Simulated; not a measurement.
A first try at a dry run that shows the plan of BaGa2Te4, space group I422, using the DFT code, driven from Python.

Contents of `baga2te4.cif`:
```cif
data_BaGa2Te4
_cell_length_a 6.982618
_cell_length_b 6.982618
_cell_length_c 6.982618
_cell_angle_alpha 103.62570
_cell_angle_beta 103.62570
_cell_angle_gamma 121.92737
_symmetry_space_group_name_H-M 'P 1'
_symmetry_Int_Tables_number 1
loop_
_symmetry_equiv_pos_as_xyz
'x, y, z'
loop_
_atom_site_label
_atom_site_type_symbol
_atom_site_fract_x
_atom_site_fract_y
_atom_site_fract_z
Ba1 Ba    0.000000    0.000000    0.000000
Ga2 Ga    0.000000    0.500000    0.500000
Ga3 Ga    0.500000    0.000000    0.500000
Te4 Te    0.083661    0.916339    0.500000
Te5 Te    0.583661    0.083661    0.167322
Te6 Te    0.916339    0.416339    0.832678
Te7 Te    0.416339    0.583661    0.500000
```

Script `baga2te4_plan.py`:
```python
"""What the engine would do for BaGa2Te4, without solving."""

import dft
from ase.io import read


def main() -> None:
    atoms = read("baga2te4.cif")
    crystal = dft.Crystal.from_ase(atoms)

    model = (
        crystal
        .functional("pbe")
        .basis(420)
        .kpoints(3, center="gamma")
        .occupations("fixed")
    )
    session = model.session()
    print("features:", ", ".join(session.active_features))
    print("SCF threshold (eV):", session.dr2_threshold)
    planned = session.plan(dry_run=True)
    told = planned.describe()
    for name in ("ecut_ev", "ecutrho_ev", "n_bands", "nominal_top_band", "n_pw_range", "fft_dense", "fft_smooth", "n_sym_ops", "cell_volume_ang3"):
        print(f"{name:18s} {told[name]}")
    print("irreducible k-points and weights")
    for k, weight in zip(told.kpoints_frac, told.kweights):
        print(f"  {k[0]:8.4f} {k[1]:8.4f} {k[2]:8.4f}  {weight:.5f}")


if __name__ == "__main__":
    main()
```

```console
$ python baga2te4_plan.py
Traceback (most recent call last):
  File "baga2te4_plan.py", line 31, in <module>
    main()
    ~~~~^^
  File "baga2te4_plan.py", line 13, in main
    .functional("pbe")
     ^^^^^^^^^^
AttributeError: 'Crystal' object has no attribute 'functional'
$ echo $?
1
```

What is wrong, and how is it mended?

The fault: settings are called on the crystal, without .calculation(). The correction:

```diff
--- before
+++ after
@@ -11,3 +11,3 @@
     model = (
-        crystal
+        crystal.calculation()
         .functional("pbe")
```

After the fix:

Output of `python baga2te4_plan.py`:
```text
features: AnyPaw, Paw, PbeFamilyXc, StepOccupations
SCF threshold (eV): 1e-07
ecut_ev            420.0
ecutrho_ev         1680.0
n_bands            60
nominal_top_band   50
n_pw_range         [4919, 4991]
fft_dense          [48, 48, 48]
fft_smooth         [45, 45, 45]
n_sym_ops          8
cell_volume_ang3   252.63029804910042
irreducible k-points and weights
    0.0000   0.0000   0.0000  0.03704
    0.0000   0.0000   0.3333  0.14815
    0.0000   0.3333   0.0000  0.29630
    0.0000   0.3333   0.3333  0.29630
    0.3333   0.3333  -0.3333  0.07407
    0.3333  -0.3333   0.3333  0.14815
```

The structure comes from a database and needn't be a stable phase.

Of two timed runs behind this (inputs of 7 atoms; 1 unconverged or failed), the shorter lasted 0.5 s of wall time and the longer 0.8 s, on one thread of Intel Xeon 6975P-C (Granite Rapids). The hosts were shared, and the program was a development build.
